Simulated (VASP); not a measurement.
# Ti2O (P-3m1) in VASP: further runs

Runs on Ti2O. Level: PBE. Tasks: single point.

Program: VASP 6.6.1. These are calculated values, not measurements. Logs are shortened: lines on timing, memory, paths and dates and some standing lists are left out, and cuts for length are marked.

## (1) The crystal as given

Symmetry: P-3m1, No. 164, trigonal system. Conventional cell: a = 2.919 Å, b = 2.919 Å, c = 4.713 Å, α = 90.00°, β = 90.00°, γ = 120.00°. Ti (site symmetry 3m) has 3 O at 2.14 Å as nearest neighbours. O (site symmetry -3m) is surrounded by 6 Ti at 2.14 Å.

## (2) Single point, PBE

INCAR reads:

```
SYSTEM = Ti2O
ADDGRID = .False.
ALGO = Normal
EDIFF = 1E-6
ENCUT = 900
GGA = PE
ISIF = 2
ISMEAR = 0
LASPH = .True.
LCHARG = .False.
LREAL = .False.
LWAVE = .False.
NELM = 100
PREC = Low
SIGMA = 0.05
```

KPOINTS reads:

```
k-points
0
Gamma
  11 11 6
  0 0 0
```

POSCAR reads:

```
Ti2O
1.0
    2.9194000000      0.0000000000      0.0000000000
   -1.4597000000      2.5282745638      0.0000000000
    0.0000000000      0.0000000000      4.7130000000
Ti O
2 1
Direct
    0.3333333333      0.6666666667      0.7212600000
    0.6666666667      0.3333333333      0.2787400000
    0.0000000000      0.0000000000      0.0000000000
```

Potentials or basis: VASP PAW PBE potentials, release 64 (Ti_sv, O_h).

Started as:

```sh
cat potpaw_PBE.64/Ti_sv/POTCAR potpaw_PBE.64/O_h/POTCAR > POTCAR
mpirun -np 1 vasp_std > vasp.out
```

OUTCAR:

```text
SYSTEM = Ti2O
   EDIFF = 1E-6
   ENCUT = 900
   GGA = PE
   ISIF = 2
   ISMEAR = 0
   LASPH = .True.
   LREAL = .False.
   NELM = 100
   PREC = Low

 Found     84 irreducible k-points:

 Following reciprocal coordinates:
            Coordinates               Weight
  0.000000  0.000000  0.000000      1.000000
  0.090909  0.000000  0.000000      6.000000
  0.181818  0.000000  0.000000      6.000000
  0.272727  0.000000  0.000000      6.000000
  0.363636  0.000000  0.000000      6.000000
  0.454545  0.000000  0.000000      6.000000
   k-points           NKPTS =     84   k-points in BZ     NKDIM =     84   number of bands    NBANDS=     19
   number of dos      NEDOS =    301   number of ions     NIONS =      3
   total plane-waves  NPLWV =  20736
   dimension x,y,z NGX =    24 NGY =   24 NGZ =   36
   dimension x,y,z NGXF=    28 NGYF=   28 NGZF=   48
   ions per type =               2   1
   NGX,Y,Z   is equivalent  to a cutoff of  13.67, 13.67, 12.70 a.u.
   NGXF,Y,Z  is equivalent  to a cutoff of  15.94, 15.94, 16.93 a.u.
 SYSTEM =  Ti2O
   PREC   = low       normal or accurate (medium, high low for compatibility)
   ISTART =      0    job   : 0-new  1-cont  2-samecut
   ICHARG =      2    charge: 1-file 2-atom 10-const
   ISPIN  =      1    spin polarized calculation?
   LNONCOLLINEAR =      F non collinear calculations
   LSORBIT =      F    spin-orbit coupling
   LASPH  =      T    aspherical Exc in radial PAW
   ENCUT  =  900.0 eV  66.15 Ry    8.13 a.u.   7.14  7.14 11.53*2*pi/ulx,y,z
   NELM   =    100;   NELMIN=  2; NELMDL= -5     # of ELM steps
   EDIFF  = 0.1E-05   stopping-criterion for ELM
[... 12 lines left out ...]
   EMIN   =  10.00;   EMAX   =-10.00  energy-range for DOS
   EFERMI =   0.00;   METHOD = LEGACY
   ISMEAR =     0;   SIGMA  =   0.05  broadening in eV -4-tet -1-fermi 0-gaus
   EFERMI_NEDOS =   21; number of points for ismear=-14 and -15
   IALGO  =     38    algorithm
[... 12 lines left out ...]
   LRPA    =     F    only Hartree local field effects (RPA)
 non-spin polarized calculation
 Gauss-broadening in eV      SIGMA  =   0.05
  energy-cutoff  :      900.00
  volume of cell :       34.79
 maximum number of plane-waves:      2148
   NGX = 15   NGY = 15   NGZ = 23

 number of electron      30.0000004 magnetization

 Free energy of the ion-electron system (eV)
  ---------------------------------------------------
  ext. energy  EPLUGINS =         0.00000000
  ---------------------------------------------------
  free energy    TOTEN  =       -25.93156053 eV

  energy without entropy =      -25.92900340  energy(sigma->0) =      -25.93028196

 E-fermi :  10.6771     XC(G=0): -12.5217

 val. band max:       10.6764893564   @ k =   0.4545   0.0000   0.3333
 cond. band min:      10.6908044373   @ k =   0.2727   0.0909   0.3333
 fundamental gap:      0.0143150809
 Fermi energy:        10.6770531939

 k-point     1 :       0.0000    0.0000    0.0000
  band No.  band energies     occupation
      1     -46.5033      2.00000
      2     -46.3228      2.00000
      3     -23.2310      2.00000
      4     -22.4554      2.00000
      5     -22.4554      2.00000
      6     -22.3451      2.00000
[... 11 lines left out ...]
     18      11.5991      0.00000
     19      11.5991      0.00000

 k-point     2 :       0.0909    0.0000    0.0000
  band No.  band energies     occupation
      1     -46.4936      2.00000
      2     -46.3196      2.00000
      3     -23.2055      2.00000
      4     -22.5129      2.00000
      5     -22.4710      2.00000
      6     -22.3792      2.00000
[... 11 lines left out ...]
     18      11.5992      0.00000
     19      11.7064      0.00000

 k-point     3 :       0.1818    0.0000    0.0000
  band No.  band energies     occupation
      1     -46.4668      2.00000
      2     -46.3115      2.00000
      3     -23.1348      2.00000
      4     -22.6467      2.00000
      5     -22.5104      2.00000
      6     -22.5022      2.00000
[... 11 lines left out ...]
     18      11.9241      0.00000
     19      12.1891      0.00000

 k-point     4 :       0.2727    0.0000    0.0000
  band No.  band energies     occupation
      1     -46.4294      2.00000
      2     -46.3031      2.00000
      3     -23.0377      2.00000
      4     -22.8147      2.00000
      5     -22.6431      2.00000
      6     -22.5590      2.00000
[... 11 lines left out ...]
     18      12.5082      0.00000
     19      12.5429      0.00000

 k-point     5 :       0.3636    0.0000    0.0000
  band No.  band energies     occupation
      1     -46.3911      2.00000
      2     -46.2991      2.00000
      3     -22.9716      2.00000
      4     -22.9573      2.00000
      5     -22.7273      2.00000
      6     -22.6015      2.00000
[... 11 lines left out ...]
     18      13.1149      0.00000
     19      13.1397      0.00000

 k-point     6 :       0.4545    0.0000    0.0000
  band No.  band energies     occupation
      1     -46.3640      2.00000
      2     -46.3008      2.00000
      3     -23.0612      2.00000
      4     -22.9543      2.00000
      5     -22.7025      2.00000
      6     -22.6261      2.00000
[... 11 lines left out ...]
     18      13.5973      0.00000
     19      13.6143      0.00000

 [... further k-points ...]
[... 5 lines left out ...]
  --------------------------------------------------------------------------------------
  -------------------------------------------------------------------------------------
  Total        2.1241860      2.1241860      3.4473007      0.0000000      0.0000000      0.0000000
  in kB       97.8335576     97.8335576    158.7722042      0.0000000      0.0000000      0.0000000
  external PRESSURE =     118.1464398 kB  Pullay stress =       0.0000000 kB

 VOLUME and BASIS-vectors are now :
 -----------------------------------------------------------------------------
  energy-cutoff  :      900.00
  volume of cell :       34.79
      direct lattice vectors                 reciprocal lattice vectors
     2.919400000  0.000000000  0.000000000     0.342536138  0.197763331  0.000000000
    -1.459700000  2.528274564  0.000000000     0.000000000  0.395526662  0.000000000
     0.000000000  0.000000000  4.713000000     0.000000000  0.000000000  0.212179079

 POSITION                                       TOTAL-FORCE (eV/Angst)
 -----------------------------------------------------------------------------------
     -0.00000      1.68552      3.39930        -0.000000      0.000000      1.065496
      1.45970      0.84276      1.31370         0.000000      0.000000     -1.065496
      0.00000      0.00000      0.00000         0.000000     -0.000000      0.000000
 -----------------------------------------------------------------------------------
    total drift:                               -0.000000      0.000000     -0.000000

  FREE ENERGIE OF THE ION-ELECTRON SYSTEM (eV)
  ---------------------------------------------------
  free  energy   TOTEN  =       -25.9315605274 eV

  energy  without entropy=      -25.9290033990  energy(sigma->0) =      -25.93028196
```

Run time: 30 s. Hardware: 1 thread of Intel Xeon Platinum 8559C (Emerald Rapids), shared host; peak memory 0.21 GiB.

The run converged, but some of its settings lie outside the range that counts as converged, so its numbers aren't taken as properties of the crystal.

Results:

```
Free energy            : -25.9316 eV
Pressure               : 11.8 GPa
Largest force          : 1.065 eV/Å
Band gap on the k mesh : none (metal or under the smearing width)
```

Caveat: the cutoff is under 1.25 times the usual one of these potentials, so pressure, stress and relaxed cells hold a basis-set (Pulay) error; semilocal functionals often make such compounds metallic where correlation or magnetic order opens a gap, which also shifts bond lengths; forces of over 1 eV/Å show positions far from the minimum, so gaps and moduli don't describe the material at rest.

## (3) Single point, PBE

INCAR is that of step 2.

KPOINTS is that of step 2.

POSCAR reads:

```
Ti2O
1.0
    2.9194000000      0.0000000000      0.0000000000
   -1.4597000000      2.5282745638      0.0000000000
    0.0000000000      0.0000000000      4.7130000000
Ti O
2 1
Direct
    0.3122740000      0.6520910000      0.7058380000
    0.6844540000      0.3305170000      0.2873400000
   -0.0178690000     -0.0046390000      0.0063140000
```

Potentials or basis: VASP PAW PBE potentials, release 64 (Ti_sv, O_h).

Started as:

```sh
cat potpaw_PBE.64/Ti_sv/POTCAR potpaw_PBE.64/O_h/POTCAR > POTCAR
mpirun -np 1 vasp_std > vasp.out
```

Wall time 2.4 min (1 thread of Intel Xeon Platinum 8559C (Emerald Rapids), shared host); peak memory 0.52 GiB.

The run converged, but some of its settings lie outside the range that counts as converged, so its numbers aren't taken as properties of the crystal.

What came out:

```yaml
Free_energy: -25.6916 eV
Pressure: 13.2 GPa
Largest_force: 2.855 eV/Å
Band_gap_on_the_k_mesh: none (metal or under the smearing width)
```

Caveat: the cutoff is under 1.25 times the usual one of these potentials, so pressure, stress and relaxed cells hold a basis-set (Pulay) error; semilocal functionals often make such compounds metallic where correlation or magnetic order opens a gap, which also shifts bond lengths.

## (4) Single point, PBE

Edit INCAR of step 3 so:

```diff
@@ -13,3 +13,3 @@
 NELM = 100
-PREC = Low
+PREC = Normal
 SIGMA = 0.05
```

KPOINTS is that of step 3.

POSCAR reads:

```
Ti2O
1.0
    2.9194000000      0.0000000000      0.0000000000
   -1.4597000000      2.5282745638      0.0000000000
    0.0000000000      0.0000000000      4.7130000000
Ti O
2 1
Direct
    0.3333333333      0.6666666667      0.7212600000
    0.6666666667      0.3333333333      0.2787400000
    0.0000000000      0.0000000000      0.0000000000
```

Started as:

```sh
cat potpaw_PBE.64/Ti_sv/POTCAR potpaw_PBE.64/O_h/POTCAR > POTCAR
mpirun -np 1 vasp_std > vasp.out
```

Run time: 31 s. Hardware: 1 thread of Intel Xeon Platinum 8559C (Emerald Rapids), shared host; peak memory 0.24 GiB.

These settings aren't checked as converged: the numbers below hold their error.

Results:

```
Free energy            : -25.9320 eV
Pressure               : 11.8 GPa
Largest force          : 1.065 eV/Å
Band gap on the k mesh : none (metal or under the smearing width)
```

Caveat: the cutoff is under 1.25 times the usual one of these potentials, so pressure, stress and relaxed cells hold a basis-set (Pulay) error; semilocal functionals often make such compounds metallic where correlation or magnetic order opens a gap, which also shifts bond lengths; forces of over 1 eV/Å show positions far from the minimum, so gaps and moduli don't describe the material at rest.

## (5) For comparison

An earlier run on the cell as given: functional PBE; potentials or basis VASP PAW PBE potentials, release 64 (Ti_sv, O); cutoff 520 eV; k mesh 10 × 10 × 6; occupations fermi-dirac, width 0.05 eV; no spin polarisation.

* Pressure: 12.1 GPa
* Largest force: 1.061 eV/Å
* Band gap on the k mesh: none (metal or under the smearing width)
